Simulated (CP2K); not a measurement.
# AlNi (C2/m) in CP2K: notebook, part 2 of 2

CP2K 2026.2. Earlier steps stand in the parts before.

## 5. Single point, PBE

File alni_scf.inp:

```
&GLOBAL
  PROJECT alni_scf
  RUN_TYPE ENERGY_FORCE
  PRINT_LEVEL LOW
&END GLOBAL
&FORCE_EVAL
  METHOD QS
  STRESS_TENSOR ANALYTICAL
  &DFT
    BASIS_SET_FILE_NAME BASIS_MOLOPT
    BASIS_SET_FILE_NAME BASIS_MOLOPT_UZH
    POTENTIAL_FILE_NAME GTH_POTENTIALS
    &MGRID
      CUTOFF 600
      REL_CUTOFF 60
      NGRIDS 5
    &END MGRID
    &QS
      METHOD GPW
      EPS_DEFAULT 1.0E-10
    &END QS
    &KPOINTS
      SCHEME MONKHORST-PACK 5 9 5
      GAMMA_CENTERED T
      SYMMETRY T
      SYMMETRY_BACKEND SPGLIB
    &END KPOINTS
    &SCF
      SCF_GUESS ATOMIC
      EPS_SCF 1.0E-6
      MAX_SCF 100
      ADDED_MOS 20
      CHOLESKY OFF
      EPS_EIGVAL 1.0E-7
      &DIAGONALIZATION ON
        ALGORITHM STANDARD
      &END DIAGONALIZATION
      &MIXING ON
        METHOD BROYDEN_MIXING
        ALPHA 0.4
        BETA 1.5
        NBUFFER 8
      &END MIXING
      &SMEAR ON
        METHOD FERMI_DIRAC
        ELECTRONIC_TEMPERATURE [K] 580.226
      &END SMEAR
    &END SCF
    &XC
      &XC_FUNCTIONAL
        &GGA_X_PBE
        &END GGA_X_PBE
        &GGA_C_PBE
        &END GGA_C_PBE
      &END XC_FUNCTIONAL
    &END XC
    &PRINT
      &KPOINTS ON
      &END KPOINTS
      &MULLIKEN ON
      &END MULLIKEN
      &MO ON
        ENERGIES T
        OCCUPATION_NUMBERS T
        &EACH
          QS_SCF 0
        &END EACH
        ADD_LAST NUMERIC
      &END MO
      &LOWDIN ON
      &END LOWDIN
      &HIRSHFELD ON
        SHAPE_FUNCTION DENSITY
      &END HIRSHFELD
    &END PRINT
  &END DFT
  &SUBSYS
    &CELL
      A 5.3808049086 0.0000000000 0.0000000000
      B 1.2444237686 2.3853039325 0.0000000000
      C -1.1599606736 -0.7031717792 3.8808380000
      PERIODIC XYZ
    &END CELL
    &COORD
      SCALED
      Ni  0.2500000000 0.5000000000 0.5000000000
      Ni  0.7500000000 0.5000000000 0.5000000000
      Al  0.0000000000 0.0000000000 0.0000000000
      Al  0.5000000000 0.0000000000 0.0000000000
    &END COORD
    &KIND Ni
      BASIS_SET DZVP-MOLOPT-SR-GTH-q18
      POTENTIAL GTH-PBE-q18
    &END KIND
    &KIND Al
      BASIS_SET DZVP-MOLOPT-PBE-GTH-q3
      POTENTIAL GTH-PBE-q3
      POTENTIAL_FILE_NAME POTENTIAL_UZH
    &END KIND
    &PRINT
      &ATOMIC_COORDINATES ON
      &END ATOMIC_COORDINATES
      &CELL ON
      &END CELL
    &END PRINT
  &END SUBSYS
  &PRINT
    &FORCES ON
    &END FORCES
    &STRESS_TENSOR ON
    &END STRESS_TENSOR
  &END PRINT
&END FORCE_EVAL
```

Potentials or basis: GTH_POTENTIALS Ni GTH-PBE-q18; POTENTIAL_UZH Al GTH-PBE-q3; DZVP-MOLOPT-SR-GTH, DZVP-MOLOPT-PBE-GTH basis.

Command:

```
OMP_NUM_THREADS=1 cp2k.psmp -i alni_scf.inp -o alni_scf.out
```

alni_scf.out:

```text

 CP2K| version string:                                       CP2K version 2026.2
 CP2K| Input file name                                              alni_scf.inp

 GLOBAL| Force Environment number                                              1
 GLOBAL| Basis set file name                                        BASIS_MOLOPT
 GLOBAL| Potential file name                                      GTH_POTENTIALS
 GLOBAL| MM Potential file name                                     MM_POTENTIAL
 GLOBAL| Coordinate file name                                      __STD_INPUT__
 GLOBAL| Method name                                                        CP2K
 GLOBAL| Project name                                                   alni_scf
 GLOBAL| Run type                                                   ENERGY_FORCE
 GLOBAL| FFT library                                                       FFTW3
 GLOBAL| Diagonalization library                                       ScaLAPACK
 GLOBAL| Cholesky decomposition library                                ScaLAPACK
 GLOBAL| DGEMM library                                                      BLAS
 GLOBAL| Direct generalized diagonalization requested                          F
 GLOBAL| Matrix multiplication library                                 ScaLAPACK
 GLOBAL| Global print level                                                  LOW
 GLOBAL| Total number of message passing processes                             1
 GLOBAL| Number of threads for this process                                    1
 GLOBAL| CPU model name                                                  UNKNOWN

 CELL| Volume [angstrom^3]:                                            49.809993
 CELL| Vector a [angstrom]:       5.381     0.000     0.000   |a| =     5.380805
 CELL| Vector b [angstrom]:       1.244     2.385     0.000   |b| =     2.690402
 CELL| Vector c [angstrom]:      -1.160    -0.703     3.881   |c| =     4.111066
 CELL| Angle (b,c), alpha [degree]:                                   106.388906
 CELL| Angle (a,c), beta  [degree]:                                   106.388906
 CELL| Angle (a,b), gamma [degree]:                                    62.448749
 CELL| Numerically orthorhombic:                                              NO
 CELL| Periodicity                                                           XYZ

 CELL_REF| Volume [angstrom^3]:                                        49.809993
 CELL_REF| Vector a [angstrom     5.381     0.000     0.000   |a| =     5.380805
 CELL_REF| Vector b [angstrom     1.244     2.385     0.000   |b| =     2.690402
 CELL_REF| Vector c [angstrom    -1.160    -0.703     3.881   |c| =     4.111066
 CELL_REF| Angle (b,c), alpha [degree]:                               106.388906
 CELL_REF| Angle (a,c), beta  [degree]:                               106.388906
 CELL_REF| Angle (a,b), gamma [degree]:                                62.448749
 CELL_REF| Numerically orthorhombic:                                          NO
 CELL_REF| Periodicity                                                       XYZ

 GENERATE|  Preliminary Number of Bonds generated:                             0
 GENERATE|  Achieved consistency in connectivity generation.

 *******************************************************************************
 *******************************************************************************
 **            Copyright (C) by CP2K developers group (2000-2026)             **
 *******************************************************************************

 TOTAL NUMBERS AND MAXIMUM NUMBERS

  Total number of            - Atomic kinds:                                   2
                             - Atoms:                                          4
                             - Shell sets:                                     4
[... 116 lines left out ...]
     7 Broy./Diag. 0.40E+00    5.8     0.00194517      -342.8465347159 -1.10E-01
     8 Broy./Diag. 0.40E+00    5.9     0.00075030      -342.8024597995  4.41E-02
     9 Broy./Diag. 0.40E+00    5.9     0.00015661      -342.8252415336 -2.28E-02
    10 Broy./Diag. 0.40E+00    5.8     0.00005333      -342.8188311396  6.41E-03
    11 Broy./Diag. 0.40E+00    5.8     0.00004408      -342.8179277333  9.03E-04
    12 Broy./Diag. 0.40E+00    5.8     0.00003107      -342.8181534653 -2.26E-04
    13 Broy./Diag. 0.40E+00    5.9     0.00000962      -342.8181409717  1.25E-05
    14 Broy./Diag. 0.40E+00    5.9     0.00000197      -342.8182832888 -1.42E-04
    15 Broy./Diag. 0.40E+00    5.9     0.00000064      -342.8182913883 -8.10E-06

  *** SCF run converged in    15 steps ***

  Electronic density on regular grids:        -41.9999999470        0.0000000530
  Core density on regular grids:               41.9999999977       -0.0000000023
  Total charge density on r-space grids:        0.0000000507
  Total charge density g-space grids:           0.0000000507

  Overlap energy of the core charge distribution:               0.00000000000003
  Self energy of the core charge distribution:               -533.56190551162342
  Core Hamiltonian energy:                                    148.71840332155728
  Hartree energy:                                              77.61715489777438
  Exchange-correlation energy:                                -35.59157864833224
  Electronic entropic energy:                                  -0.00036544759707
  Fermi energy:                                                 0.37680610145139

  Total energy:                                              -342.81829138827214
  Total energy (extrapolated to T->0):                       -342.81810866447358

 MO| EIGENVALUES AND OCCUPATION NUMBERS FOR K POINT 1
 MO|
 MO|  Index      Eigenvalue [a.u.]        Eigenvalue [eV]             Occupation
 MO|      1              -3.504900             -95.373178               2.000000
 MO|      2              -3.504859             -95.372060               2.000000
 MO|      3              -1.918488             -52.204725               2.000000
 MO|      4              -1.918430             -52.203148               2.000000
 MO|      5              -1.907746             -51.912395               2.000000
 MO|      6              -1.907728             -51.911927               2.000000
[... 644 lines left out ...]
 MO|     40               1.304530              35.498065               0.000000
 MO|     41               1.338801              36.430630               0.000000
 MO| Sum:                                                              40.002376
 MO| E(Fermi):            0.376806 a.u.         10.253415 eV

 [... the levels of further k-points ...]

 !-----------------------------------------------------------------------------!
                     Mulliken Population Analysis

 #  Atom  Element  Kind  Atomic population                           Net charge
       1     Ni       1         18.772204                             -0.772204
       2     Ni       1         18.772204                             -0.772204
       3     Al       2          2.227798                              0.772202
       4     Al       2          2.227795                              0.772205
 # Total charge                             42.000000                  0.000000

 !-----------------------------------------------------------------------------!

 !-----------------------------------------------------------------------------!
                           Hirshfeld Charges

  #Atom  Element  Kind  Ref Charge     Population                    Net charge
      1       Ni     1      18.000         18.087                        -0.087
      2       Ni     1      18.000         18.087                        -0.087
      3       Al     2       3.000          2.913                         0.087
      4       Al     2       3.000          2.913                         0.087

  Total Charge                                                           -0.000
 !-----------------------------------------------------------------------------!

 LOWDIN POPULATION ANALYSIS

 #  Atom  Element  Kind  Atomic population                           Net charge
       1     Ni       1         19.043250                             -1.043250
       2     Ni       1         19.043250                             -1.043250
       3     Al       2          1.956750                              1.043250
       4     Al       2          1.956750                              1.043250
 # Total charge                             42.000000                  0.000000

 ENERGY| Total FORCE_EVAL ( QS ) energy [hartree]           -342.818294049398958

 FORCES| Atomic forces [hartree/bohr]
 FORCES|   Atom     x               y               z               |f|
 FORCES|      1 -1.85579753E-08  7.17746957E-09 -3.38212561E-09   2.01829950E-08
 FORCES|      2  1.62323964E-08 -7.63166523E-09 -2.52213720E-09   1.81133703E-08
 FORCES|      3  1.08018026E-09  3.23417763E-12  2.80988299E-09   3.01035584E-09
 FORCES|      4  1.22832741E-09  4.71682567E-10  3.03709301E-09   3.30986504E-09
 FORCES| Sum    -1.70712012E-11  2.07210926E-11 -5.72868100E-11
 FORCES| Total atomic force                                       6.32658532E-11

 STRESS| Analytical stress tensor [bar]
 STRESS|                        x                   y                   z
 STRESS|      x        2.06247285367E+04   1.24110243877E+04  -9.89244739872E+03
 STRESS|      y        1.24110243877E+04   1.54266454915E+04  -3.64338106207E+03
 STRESS|      z       -9.89244739872E+03  -3.64338106207E+03   2.57275555930E+04
 STRESS| 1/3 Trace                                             2.05929765404E+04
 STRESS| Determinant                                           3.33403830924E+12

 STRESS| Eigenvectors and eigenvalues of the analytical stress tensor [bar]
 STRESS|                        1                   2                   3
 STRESS| Eigenvalues   4.67109257884E+03   1.84759018930E+04   3.86319351494E+04
 STRESS|      x          -0.674355395115      0.356615578458      0.646583428708
 STRESS|      y           0.712598375133      0.543781016011      0.443289704803
 STRESS|      z          -0.193515779296      0.759689104718     -0.620825343664
```

It took 1.7 min on 1 thread of Arm Neoverse V1, shared host; peak memory 0.44 GiB.

What came out:

```yaml
Free_energy: -9328.5602 eV
Pressure: 2.1 GPa
Band_gap_on_the_k_mesh: none (metal or under the smearing width)
Mulliken_charges: Ni -0.77; Al +0.77 e
Hirshfeld_charges: Ni -0.09; Al +0.09 e
```

Caveat: Mulliken charges move with the basis; the basis of atomic orbitals isn't converged, which shifts pressures, moduli and gaps.

## 6. Single point, PBE, collinear spin, ferrimagnetic start

alni_scf.inp, as its differences from that of step 5:

```diff
@@ -12,2 +12,4 @@
     POTENTIAL_FILE_NAME GTH_POTENTIALS
+    UKS T
+    MULTIPLICITY 1
     &MGRID
@@ -30,4 +32,4 @@
       EPS_SCF 1.0E-6
-      MAX_SCF 100
-      ADDED_MOS 20
+      MAX_SCF 150
+      ADDED_MOS 20 20
       CHOLESKY OFF
@@ -38,6 +40,6 @@
       &MIXING ON
-        METHOD BROYDEN_MIXING
+        METHOD PULAY_MIXING
         ALPHA 0.4
         BETA 1.5
-        NBUFFER 8
+        NBUFFER 6
       &END MIXING
@@ -49,7 +51,3 @@
     &XC
-      &XC_FUNCTIONAL
-        &GGA_X_PBE
-        &END GGA_X_PBE
-        &GGA_C_PBE
-        &END GGA_C_PBE
+      &XC_FUNCTIONAL PBE
       &END XC_FUNCTIONAL
@@ -85,4 +83,4 @@
       SCALED
-      Ni  0.2500000000 0.5000000000 0.5000000000
-      Ni  0.7500000000 0.5000000000 0.5000000000
+      Ni1 0.2500000000 0.5000000000 0.5000000000
+      Ni2 0.7500000000 0.5000000000 0.5000000000
       Al  0.0000000000 0.0000000000 0.0000000000
@@ -90,5 +88,13 @@
     &END COORD
-    &KIND Ni
+    &KIND Ni1
+      ELEMENT Ni
       BASIS_SET DZVP-MOLOPT-SR-GTH-q18
       POTENTIAL GTH-PBE-q18
+      MAGNETIZATION 1.0
+    &END KIND
+    &KIND Ni2
+      ELEMENT Ni
+      BASIS_SET DZVP-MOLOPT-SR-GTH-q18
+      POTENTIAL GTH-PBE-q18
+      MAGNETIZATION -0.5
     &END KIND
```

Potentials or basis: GTH_POTENTIALS Ni GTH-PBE-q18; POTENTIAL_UZH Al GTH-PBE-q3; DZVP-MOLOPT-SR-GTH, DZVP-MOLOPT-PBE-GTH basis.

Command:

```
OMP_NUM_THREADS=1 cp2k.psmp -i alni_scf.inp -o alni_scf.out
```

It took 4.2 min on 1 thread of Arm Neoverse V1, shared host; peak memory 0.57 GiB.

The run converged. Its results:

* Free energy: -9328.5606 eV
* Pressure: 2.1 GPa
* Band gap on the k mesh: none (metal or under the smearing width)
* Net moment: 0.00 μB per cell
* Absolute moment: 0.00 μB per cell
* Mulliken charges: Ni -0.77; Al +0.77 e
* Hirshfeld charges: Ni -0.09; Al +0.09 e

Stress tensor (GPa, compression positive):
```
 2.06  1.24 -0.99
 1.24  1.54 -0.36
-0.99 -0.36  2.57
```

Levels at points of the mesh, in eV from the Fermi level:
Spin up:
```csv
k point,band 17,band 18,band 19,band 20,band 21,band 22,band 23,band 24,band 25,band 26
"(0.00, 0.00, 0.00)",-1.58,-1.53,-1.36,-1.23,-0.46,0.37,2.70,2.82,5.69,7.96
```
Spin down:
| k point | band 18 | band 19 | band 20 | band 21 | band 22 | band 23 | band 24 | band 25 |
| --- | --- | --- | --- | --- | --- | --- | --- | --- |
| (0.00, 0.00, 0.00) | -1.53 | -1.36 | -1.23 | -0.46 | 0.37 | 2.70 | 2.82 | 5.69 |

Caveat: Mulliken charges move with the basis; the basis of atomic orbitals isn't converged, which shifts pressures, moduli and gaps.

## 7. Single point, PBE, collinear spin, zero start

alni_scf.inp, as its differences from that of step 6:

```diff
@@ -83,4 +83,4 @@
       SCALED
-      Ni1 0.2500000000 0.5000000000 0.5000000000
-      Ni2 0.7500000000 0.5000000000 0.5000000000
+      Ni  0.2500000000 0.5000000000 0.5000000000
+      Ni  0.7500000000 0.5000000000 0.5000000000
       Al  0.0000000000 0.0000000000 0.0000000000
@@ -88,13 +88,5 @@
     &END COORD
-    &KIND Ni1
-      ELEMENT Ni
+    &KIND Ni
       BASIS_SET DZVP-MOLOPT-SR-GTH-q18
       POTENTIAL GTH-PBE-q18
-      MAGNETIZATION 1.0
-    &END KIND
-    &KIND Ni2
-      ELEMENT Ni
-      BASIS_SET DZVP-MOLOPT-SR-GTH-q18
-      POTENTIAL GTH-PBE-q18
-      MAGNETIZATION -0.5
     &END KIND
```

Command:

```
OMP_NUM_THREADS=1 cp2k.psmp -i alni_scf.inp -o alni_scf.out
```

It took 2.9 min on 1 thread of Arm Neoverse V1, shared host; peak memory 0.55 GiB.

The run converged. Its results:

```yaml
Free_energy: -9328.5606 eV
Pressure: 2.1 GPa
Band_gap_on_the_k_mesh: none (metal or under the smearing width)
Net_moment: 0.00 μB per cell
Absolute_moment: 0.00 μB per cell
Mulliken_charges: Ni -0.77; Al +0.77 e
Hirshfeld_charges: Ni -0.09; Al +0.09 e
```

Stress tensor (GPa, compression positive):
```
 2.06  1.24 -0.99
 1.24  1.54 -0.36
-0.99 -0.36  2.57
```

Levels at points of the mesh, in eV from the Fermi level:
Spin up:
| k point | band 17 | band 18 | band 19 | band 20 | band 21 | band 22 | band 23 | band 24 | band 25 | band 26 |
| --- | --- | --- | --- | --- | --- | --- | --- | --- | --- | --- |
| (0.00, 0.00, 0.00) | -1.58 | -1.53 | -1.36 | -1.23 | -0.46 | 0.37 | 2.70 | 2.82 | 5.69 | 7.96 |
Spin down:
```csv
k point,band 19,band 20,band 21,band 22,band 23,band 24
"(0.00, 0.00, 0.00)",-1.36,-1.23,-0.46,0.37,2.70,2.82
```

Caveat: Mulliken charges move with the basis; the basis of atomic orbitals isn't converged, which shifts pressures, moduli and gaps.

## 8. Summary

| spin | MAX_SCF | MIXING METHOD | NBUFFER | MULTIPLICITY of the start | ADDED_MOS | gap on the mesh (eV) | pressure (GPa) | moment (μB) |
| --- | --- | --- | --- | --- | --- | --- | --- | --- |
| collinear, ferromagnetic start | 150 | PULAY_MIXING | 6 | 3 | [20, 22] | - | 2.1 | 0.00 |
| collinear, antiferromagnetic start | 150 | PULAY_MIXING | 6 | 1 | [20, 20] | none | 2.1 | 0.00 |
| off | 100 | BROYDEN_MIXING | 8 | - | [20] | none | 2.1 | - |
| collinear, ferrimagnetic start | 150 | PULAY_MIXING | 6 | 1 | [20, 20] | none | 2.1 | 0.00 |
| collinear, zero start | 150 | PULAY_MIXING | 6 | 1 | [20, 20] | none | 2.1 | 0.00 |

Alike in all rows: task single point; level PBE; potentials or basis GTH_POTENTIALS Ni GTH-PBE-q18; POTENTIAL_UZH Al GTH-PBE-q3; DZVP-MOLOPT-SR-GTH, DZVP-MOLOPT-PBE-GTH basis; cell as given; k mesh 5 × 9 × 5; smearing fermi-dirac 0.05 eV.

Caveats: the basis of atomic orbitals isn't converged, which shifts pressures, moduli and gaps.

Absolute energies hang on the potentials; compare differences alone.
